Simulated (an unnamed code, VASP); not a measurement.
Two plane-wave programs on FeBiO3

```xyz
5
Lattice="2.7314 1.5770 2.2310 -2.7314 1.5770 2.2310 0.0000 -3.1539 2.2310" Properties=species:S:1:pos:R:3 pbc="T T T"
Fe    0.0000    0.0000    3.3465
Bi    0.0000    0.0000    0.0000
O    -1.3657   -0.7885    2.2310
O     1.3657   -0.7885    2.2310
O     0.0000    1.5770    2.2310
```

Measurements of this composition are mostly on another form, of space group No. 161.

Alike in both runs: functional PBE; k mesh 6 × 6 × 6; occupations gaussian, width 0.1 eV; collinear spin.

The unnamed code relaxed the structure, and its values are those at the end. VASP's run is a single point on that final structure, the one shown.

```csv
,VASP,unnamed code
version,VASP 6.6.1,unnamed code
potentials or method,"VASP PAW PBE potentials, release 64 (Fe, Bi_d, O)","scalar-relativistic, plane waves, PAW"
plane-wave cutoff (eV),520,420
valence electrons in the cell,41,49
```

VASP gave:

| Property | Result |
| --- | --- |
| gap on the k mesh at the Fermi level (eV) | none |
| pressure (GPa) | 0.1 |
| net moment per atom (μB) | 0.62 |
| size of the moment on the site where the two differ most (μB) | 2.77 |

**Question.** What did the unnamed code give for the same quantities?

**Answer.** gap on the k mesh at the Fermi level (eV): none; pressure (GPa): -0.3; net moment per atom (μB): 0.62; size of the moment on the site where the two differ most (μB): 2.59.

Site moments also hang on the region over which each program counts them. A gap of «none» marks a metal or a gap that the smearing closes. The two sets of potentials don't hold the same shells in valence.

Caveats: spin-orbit coupling is left out, which moves the levels of the heavy elements; a cell with one magnetic atom can't hold antiferromagnetic order, which such compounds often take; semilocal functionals often make such compounds metallic where correlation or magnetic order opens a gap, which also shifts bond lengths. With open d or f shells a metallic result of PBE can be an artefact of self-interaction; +U or a hybrid may open a gap.

Time and hardware:

|  | unnamed code | VASP |
| --- | --- | --- |
| wall time | 124 s | not given |
| run on | 1 thread | 1 core |
| processor | Intel Xeon at 2.5 GHz (Skylake/Cascade Lake) | Intel Xeon Platinum 8488C (Sapphire Rapids) |
| launch command | `dft run input.yaml --threads 1 --pin off --max-ram 2560MiB --backend cpu --events-out ev --progress --plain --runs-dir out` | `mpirun -np 1 vasp_std > vasp.out` |

Each time is that of a single run on a shared host, so it is rough. The unnamed code's time covers its whole relaxation, of 5 steps. The unnamed code was a development build. These times show the scale of the cost.
